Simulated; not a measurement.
# NaLuS2: elastic constants

Aim: the elastic tensor from the stress of slightly strained cells, and the moduli that follow. Runs: cell and atoms relaxed (PAW); reference run (PAW and LAPW).

Method: DFT PBEsol, frozen-core PAW and all-electron LAPW, scalar-relativistic unless said.

1 further run of the same task is left out (it didn't finish).

## (1) Starting point

Symmetry: R-3m, No. 166, trigonal system. Conventional cell: a = 3.887 Å, b = 3.887 Å, c = 19.706 Å, α = 90.00°, β = 90.00°, γ = 120.00°. Na (site symmetry -3m) is surrounded by 6 S at 2.87 Å. Lu (site symmetry -3m) has 6 S at 2.70 Å as nearest neighbours. Around S (site symmetry 3m) lie 3 Lu at 2.70 Å and 3 Na at 2.87 Å.

Structure file:

```
CELL_PARAMETERS angstrom
1.94365 1.12217 6.56860
-1.94365 1.12217 6.56860
0.00000 -2.24433 6.56860
ATOMIC_POSITIONS crystal
Na 0.50000 0.50000 0.50000
Lu 0.00000 0.00000 0.00000
S 0.25716 0.25716 0.25716
S 0.74284 0.74284 0.74284
```

Cartesian axes are those of the input's lattice vectors. The structure goes back to a database entry.

## (2) Cell and atoms relaxed, PAW

The input, input.yaml:

```yaml
crystal:
  lattice:
    - [1.94364999999, 1.12216685071, 6.5686]
    - [-1.94364999999, 1.12216685071, 6.5686]
    - [0.0, -2.24433370141, 6.5686]
  atoms:
    - { symbol: Na, position: [0.5, 0.5, 0.5] }
    - { symbol: Lu, position: [0.0, 0.0, 0.0] }
    - { symbol: S, position: [0.25716, 0.25716, 0.25716] }
    - { symbol: S, position: [0.74284, 0.74284, 0.74284] }
kpoints:
  mp_grid: { grid: [10, 10, 10] }
scf:
  occupations: { method: fermi_dirac, width: 0.1 }
hamiltonian:
  xc: pbesol
  pseudopotentials: { kind: paw }
relax:
  f_tol: 0.002
  max_steps: 80
  cell: {}
output:
  forces: true
  stress: true
  write_density: true
  write_potential: true
  elf: true
  volumetric_format: npy
```

Run with:

```console
$ dft run input.yaml --threads 2 --pin off --max-ram 5120MiB --backend cpu --events-out ev --progress --plain --runs-dir out
```

Output (excerpt; [...] marks lines left out):

```text
[...]
Pseudopotentials: kind: paw
Pseudopotential: Na, paw, valence charge 9, recommended cutoff 420 eV (normal), Na.paw
Pseudopotential: Lu, paw, valence charge 25, recommended cutoff 420 eV (normal), Lu.paw
Pseudopotential: S, paw, valence charge 6, recommended cutoff 420 eV (normal), S.paw
Functional definition: PBEsol
[...]
Crystal: 4 atoms, lattice volume = 85.961 Å³
Basis set: ecut = 420 eV, 1725 PW (Γ), FFT grids on a1−a2, a2, −a2+a3, exchange–correlation on 54×96×54 points (8 copies of the dense FFT grid, shifted against one another)
Bands: 28, of which v1, the nominal top of the filled ones, is band 23 counted from 1 (22 counted from 0)
Symmetry: 12 space group operations
[...]
k-points: 116 of 1000
[...]
SCF iter   1: F=—  HF=-17864.537568 eV  |F-HF|=—  |Δ(HF+E_count)|=         —  Δρ=4.55e-3  dr2=3.14e-2  ethr=1.77e-3  ⟨swp⟩=6.0  Hψ=15797  notcnv=0
[...]
relax step   1: F+E_penalty+E_count = -17864.52733064 eV  Δ(F+E_penalty+E_count) = +0.000e0 eV  max|allowed force component| = 3.505e-1 eV/Å  Δτ_max = 0.0000 Å  P = -1.830 GPa  Ω = 85.961 Å³  (7 SCF iters, dr2 threshold 1.00e-7 eV, accepted)
[...]
relax step   2: F+E_penalty+E_count = -17864.51423712 eV  Δ(F+E_penalty+E_count) = +1.309e-2 eV  max|allowed force component| = 5.434e-1 eV/Å  Δτ_max = 0.0733 Å  P = +2.365 GPa  Ω = 83.023 Å³  energy of the carried Pulay correction = +4.092e-4 eV  (7 SCF iters, dr2 threshold 4.00e-7 eV, [...]
SCF iter   8: F=—  HF=-17864.547841 eV  |F-HF|=—  |Δ(HF+E_count)|=   1.04e-8  Δρ=1.84e-6  dr2=1.73e-9  ethr=9.60e-11  ⟨swp⟩=2.0  Hψ=5682  notcnv=0
```

## (3) The log goes on: cell and atoms relaxed by PAW

Output, continued:

```text
SCF iter   9: F=—  HF=-17864.547841 eV  |F-HF|=—  |Δ(HF+E_count)|=  1.64e-10  Δρ=3.85e-7  dr2=1.48e-10  ethr=3.75e-12  ⟨swp⟩=3.1  Hψ=7745  notcnv=0
SCF iter  10: F=—  HF=-17864.547841 eV  |F-HF|=—  |Δ(HF+E_count)|=  4.73e-11  Δρ=1.04e-7  dr2=9.98e-12  ethr=1.00e-12  ⟨swp⟩=8.2  Hψ=22121  notcnv=0
SCF iter  11: F=-17864.547841 eV  HF=-17864.547841 eV  |F-HF|=3.64e-12  |Δ(HF+E_count)|=    0.00e0  Δρ=1.99e-8  dr2=3.21e-13  ethr=1.00e-12  ⟨swp⟩=8.0  Hψ=19896  notcnv=0
SCF 3 converged in 11 iterations: F = -17864.547841 eV  dr2 = 3.21e-13
relax step   3: F+E_penalty+E_count = -17864.54784091 eV  Δ(F+E_penalty+E_count) = -2.051e-2 eV  max|allowed force component| = 3.569e-2 eV/Å  Δτ_max = 0.0267 Å  P = -0.147 GPa  Ω = 84.574 Å³  energy of the carried Pulay correction = +1.913e-4 eV  (11 SCF iters, accepted)
Crystal: 4 atoms, lattice volume = 84.474 Å³
Basis set: ecut = 420 eV, 1661 PW (Γ), FFT grids on a1−a2, a2, −a2+a3, exchange–correlation on 54×96×54 points (8 copies of the dense FFT grid, shifted against one another)
iter 1 solved again at ethr=1.47e-7 eV; its pass at ethr=3.10e-3 eV (dr2=6.77e-5 eV) is discarded
SCF iter   1: F=—  HF=-17864.548077 eV  |F-HF|=—  |Δ(HF+E_count)|=         —  Δρ=1.43e-4  dr2=5.89e-5  ethr=1.47e-7  ⟨swp⟩=3.0  Hψ=20203  notcnv=0
preconditioner: auto → Resta (q_TF=auto, 2.465 Å⁻¹)  ε∞=4.2  [insulator: Δε(μ)=2.079 eV  Ē_g=14.597 eV  σ=0.100 eV  W_gap=1.00  n_scr=22 (ndim 8)  ℏωp=26.2 eV  f_vac=0.027  D(μ)=0.00/eV (n_scr^D=0)  ε∞_Penn≈4.2]
SCF iter   2: F=—  HF=-17864.548043 eV  |F-HF|=—  |Δ(HF+E_count)|=   3.43e-5  Δρ=6.95e-5  dr2=9.90e-6  ethr=1.28e-7  ⟨swp⟩=2.0  Hψ=3972  notcnv=0
SCF iter   3: F=—  HF=-17864.548041 eV  |F-HF|=—  |Δ(HF+E_count)|=   2.24e-6  Δρ=2.19e-5  dr2=4.41e-7  ethr=2.15e-8  ⟨swp⟩=2.0  Hψ=5501  notcnv=0
SCF iter   4: F=—  HF=-17864.548041 eV  |F-HF|=—  |Δ(HF+E_count)|=   2.12e-7  Δρ=1.44e-5  dr2=1.85e-7  ethr=1.73e-10  ⟨swp⟩=13.0  Hψ=37247  notcnv=0
SCF iter   5: F=-17864.548041 eV  HF=-17864.548041 eV  |F-HF|=1.24e-9  |Δ(HF+E_count)|=   2.51e-7  Δρ=4.04e-6  dr2=1.58e-8  ethr=1.73e-10  ⟨swp⟩=12.3  Hψ=34473  notcnv=0
SCF 4 converged in 5 iterations: F = -17864.548041 eV  dr2 = 1.58e-8
relax step   4: F+E_penalty+E_count = -17864.54804070 eV  Δ(F+E_penalty+E_count) = -1.998e-4 eV  max|allowed force component| = 9.915e-5 eV/Å  Δτ_max = 0.0034 Å  P = +0.022 GPa  Ω = 84.474 Å³  energy of the carried Pulay correction = +2.052e-4 eV  (5 SCF iters, dr2 threshold 7.96e-8 eV, accepted)
Initial wavefunctions: pseudopotential atomic-orbital guess (no wavefunctions were taken with the density)
iter 1 solved again at ethr=2.33e-8 eV; its pass at ethr=3.10e-3 eV (dr2=1.07e-5 eV) is discarded
SCF iter   1: F=—  HF=-17864.547858 eV  |F-HF|=—  |Δ(HF+E_count)|=         —  Δρ=2.65e-5  dr2=5.61e-8  ethr=2.33e-8  ⟨swp⟩=5.4  Hψ=30707  notcnv=0
preconditioner: auto → Resta (q_TF=auto, 2.465 Å⁻¹)  ε∞=4.2  [insulator: Δε(μ)=2.081 eV  Ē_g=14.597 eV  σ=0.100 eV  W_gap=1.00  n_scr=22 (ndim 8)  ℏωp=26.2 eV  f_vac=0.028  D(μ)=0.00/eV (n_scr^D=0)  ε∞_Penn≈4.2]
SCF iter   2: F=—  HF=-17864.547838 eV  |F-HF|=—  |Δ(HF+E_count)|=   2.04e-5  Δρ=1.54e-5  dr2=5.04e-8  ethr=1.22e-10  ⟨swp⟩=3.0  Hψ=8291  notcnv=0
SCF iter   3: F=—  HF=-17864.547838 eV  |F-HF|=—  |Δ(HF+E_count)|=   4.53e-7  Δρ=8.43e-6  dr2=8.14e-9  ethr=1.09e-10  ⟨swp⟩=3.4  Hψ=6782  notcnv=0
SCF iter   4: F=—  HF=-17864.547839 eV  |F-HF|=—  |Δ(HF+E_count)|=   2.26e-7  Δρ=3.80e-6  dr2=2.28e-9  ethr=1.77e-11  ⟨swp⟩=2.1  Hψ=5627  notcnv=0
SCF iter   5: F=—  HF=-17864.547839 eV  |F-HF|=—  |Δ(HF+E_count)|=   4.88e-8  Δρ=1.08e-6  dr2=2.89e-10  ethr=4.95e-12  ⟨swp⟩=2.0  Hψ=5893  notcnv=0
SCF iter   6: F=-17864.547839 eV  HF=-17864.547839 eV  |F-HF|=5.82e-11  |Δ(HF+E_count)|=   3.77e-9  Δρ=1.87e-7  dr2=1.74e-11  ethr=1.00e-12  ⟨swp⟩=7.5  Hψ=24922  notcnv=0
SCF 5 converged in 6 iterations: F = -17864.547839 eV  dr2 = 1.74e-11
relax step   5: F+E_penalty+E_count = -17864.54783862 eV  Δ(F+E_penalty+E_count) = +2.021e-4 eV  max|allowed force component| = 1.819e-4 eV/Å  Δτ_max = 0.0000 Å  P = +0.022 GPa  Ω = 84.474 Å³  stress off target by 2.31e-2 GPa  SCF on the basis re-selected at this cell (its energy is not comparable with the rows above)  (6 SCF iters)
basis re-selected at this cell: Δ(F+E_penalty+E_count) = +2.021e-4 eV, ΔP = -0.000 GPa vs the last step (what re-selecting the basis moved, of the pressure what is left beyond the Pulay correction that the steps carried, after the strain that the cell walked since its last selection, with what the two solves' SCF thresholds leave and, on support functions, any second-order correction that the steps lacked; it is no measure of the basis error at this ecutwfc). This SCF's stress stands 2.31e-2 GPa from its target on what of the cell is left free (relax.cell.stress_tol is 5.00e-2 GPa) and its largest allowed force component is 1.82e-4 eV/Å (relax.f_tol is 2.00e-3 eV/Å): within both
SCF converged after 6 iterations
Free energy (F): -17864.547839 eV
Harris-Foulkes:  -17864.547839 eV  (|F-HF|=5.82e-11)
Internal energy: -17864.547835 eV  (E = F + TS)
E sigma→0 (E₀):  -17864.547837 eV
Entropy (-TS):   -0.000003 eV (-0.001 meV/atom)
Fermi energy:    8.510496 eV
--- Per-component energies (eV) ---
  E_band       = -275.058464
  E_kinetic    = 756.697498
  E_local      = -9648.209434  (includes V_loc(G=0)·N_el)
  E_nonlocal   = 754.414919
  E_hartree    = 4023.211585
  E_xc         = -449.943396
  E_vxc        = -485.599487  (∫ρ·V_xc dr)
  E_paw        = -8676.892560  (= ΣΔE_a)
  E_vpaw       = 301.214889  (= ΣTr[D̂ρ^β])
  E_aug_tail   = 0.000022  (compensation charges beyond the density's cutoff)
  E_ewald      = -4625.197229
  E_core_change = 1.370760  (= ΣΔE_core)
  E_smearing   = -0.000003  (= −TS)
  E_closure    = 0.000000  (closes the sum)
  Σ components = -17864.547839   (vs F -17864.547839, Δ=0.00e0)
--- Forces (eV/Å), atoms counted from 1 ---
  atom   1  Na     0.00000000     0.00000000    -0.00000000
  atom   2  Lu     0.00000000     0.00000000     0.00000000
  atom   3  S     -0.00000000    -0.00000000    -0.00018190
  atom   4  S     -0.00000000     0.00000000     0.00018190
  max |Σ_I F_I| component: 4.63e-18 eV/Å
--- Stress (GPa, compression-positive) ---
        0.023053       0.000000       0.000000
        0.000000       0.023053      -0.000000
        0.000000      -0.000000       0.019830
  P = ⅓ Tr σ = 0.0220 GPa (0.220 kbar)
--- Band table (eV; the first three rows and the last of 116) ---
  k-point 0: bands = ["-47.4474", "-42.7920", "-18.2200", "-18.0999", "-18.0999", "-14.8824", "-14.8751", "-14.8751", "-4.6863", "-3.5374", "3.4792", "3.7374", "3.7374", "3.7423", "3.7925", "3.8157", "3.8157", "3.8444", "5.6147", "5.6147", "7.1885", "7.4441", "7.4441", "11.0641", "11.0641", "11.2674", "11.3443", "12.7415"]
  k-point 1: bands = ["-47.4470", "-42.7919", "-18.2163", "-18.1172", "-18.1036", "-14.8818", "-14.8776", "-14.8756", "-4.5964", "-3.5460", "3.5829", "3.7341", "3.7415", "3.7493", "3.7937", "3.8150", "3.8369", "3.8371", "5.4170", "5.6485", "6.8959", "7.2331", "7.2879", "10.9410", "11.3150", "11.4276", "11.8183", "12.6919"]
  k-point 2: bands = ["-47.4458", "-42.7917", "-18.2067", "-18.1619", "-18.1133", "-14.8841", "-14.8804", "-14.8771", "-4.3544", "-3.5644", "3.7112", "3.7363", "3.7518", "3.7636", "3.7969", "3.8137", "3.8207", "4.0327", "5.0699", "5.7181", "5.8562", "6.9668", "7.1137", "10.6217", "11.7310", "11.8896", "12.5965", "13.2401"]
  k-point 115: bands = ["-47.4474", "-42.7920", "-18.2199", "-18.0999", "-18.0999", "-14.8832", "-14.8751", "-14.8751", "-4.5405", "-3.7466", "3.6821", "3.7363", "3.7363", "3.7904", "3.8156", "3.8156", "3.8444", "4.3399", "5.6649", "5.6649", "5.7827", "7.3381", "7.3381", "11.0784", "11.1120", "11.1120", "12.9823", "13.7196"]
--- Relaxed structure (4 steps of the walk, 3 accepted, 1 SCFs on fresh bases) ---
  F+E_penalty+E_count = -17864.54783862 eV   max|allowed force component| = 1.819e-4 eV/Å   (the final SCF, on the basis selected at the relaxed cell)
  cell:  # Å, volume = 84.4743 Å³
    - [1.924421882687527, 1.1110654920057212, 6.584660982331101]
    - [-1.924421882687527, 1.1110654920057212, 6.584660982331101]
    - [3.4907581820857816e-33, -2.2221309840064305, 6.584660982331948]
  atoms:
    - { symbol: Na, position: [0.5, 0.5, 0.5] }
    - { symbol: Lu, position: [-2.9292430369925894e-32, -2.930791291842032e-32, 5.85759097466353e-32] }
    - { symbol: S, position: [0.25868641419948823, 0.25868641419948823, 0.2586864141994883] }
    - { symbol: S, position: [0.7413135858005115, 0.7413135858005115, 0.7413135858005117] }
```

Wall time 59 s (2 threads of Arm Neoverse V1, shared host); peak memory 0.54 GiB.

Relaxation path:

```csv
step,energy from step 1 (eV/cell),largest force component (eV/Å),pressure (GPa),volume (Å³)
1,0.0000,0.3505,-1.83,85.96
2x,0.0131,0.5434,2.36,83.02
3,-0.0205,0.0357,-0.15,84.57
4,-0.0207,0.0001,0.02,84.47
5,-0.0205,0.0002,0.02,84.47
```

Step 1 is the start. Step 5 repeats the geometry before on a plane-wave basis chosen anew for that cell, so the energy can jump there without any move; the table keeps such jumps. 1 step was tried and not accepted (marked x).

| input's cell | before | after | change |
| --- | --- | --- | --- |
| a (Å) | 6.941 | 6.950 | +0.1 % |
| b (Å) | 6.941 | 6.950 | +0.1 % |
| c (Å) | 6.941 | 6.950 | +0.1 % |
| α (°) | 32.52 | 32.15 | -0.37° |
| β (°) | 32.52 | 32.15 | -0.37° |
| γ (°) | 32.52 | 32.15 | -0.37° |
| volume (Å³/atom) | 21.49 | 21.12 | -1.7 % |

The largest move, 0.03 Å, apart from the change of the cell, is shared by several atoms, S4 among them.

(Continued in part 2 of 3.)
